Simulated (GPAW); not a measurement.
CaIrO3:

```xyz
10
Lattice="1.5733 -4.9345 0.0000 1.5733 4.9345 0.0000 0.0000 0.0000 7.3019" Properties=species:S:1:pos:R:3 pbc="T T T"
Ir    0.0000    0.0000    0.0000
Ir    0.0000    0.0000    3.6509
Ca    1.5733   -2.4692    1.8255
Ca    1.5733    2.4692    5.4764
O     1.5733   -1.2593    4.0197
O     1.5733    1.2593    0.3687
O     1.5733    1.2593    3.2822
O     1.5733   -1.2593    6.9332
O     1.5733    4.1884    1.8255
O     1.5733   -4.1884    5.4764
```

Base run:

* Program: GPAW 26.7.0
* Functional: LDA
* Potentials or basis: the program's PAW data sets (release 1.2.1) made for this functional
* Cutoff: 800 eV
* Basis: pw
* k mesh: 6 × 6 × 3
* Occupations: fermi-dirac, width 0.05 eV
* Spin: no spin polarisation

Its results: pressure -11.3 GPa; largest force 0.729 eV/Å.

Question: The run is repeated on the same cell with these changes: functional from LDA to PBEsol; potentials or basis from the program's PAW data sets (release 1.2.1) made for this functional to PAW data sets generated in the run's folder for this functional. What comes out?

Answer: Pressure -4.3 GPa; largest force 0.472 eV/Å.

Not every run made on this cell is shown here.

Wall times with 10 atoms in the input: PBEsol band structure, 13 min on one thread of Intel Xeon 6975P-C (Granite Rapids); LDA band structure, 16 min on one thread of Intel Xeon Platinum 8488C (Sapphire Rapids). Each time covers all that its run computed. The hosts were shared with other jobs, which can slow a run.
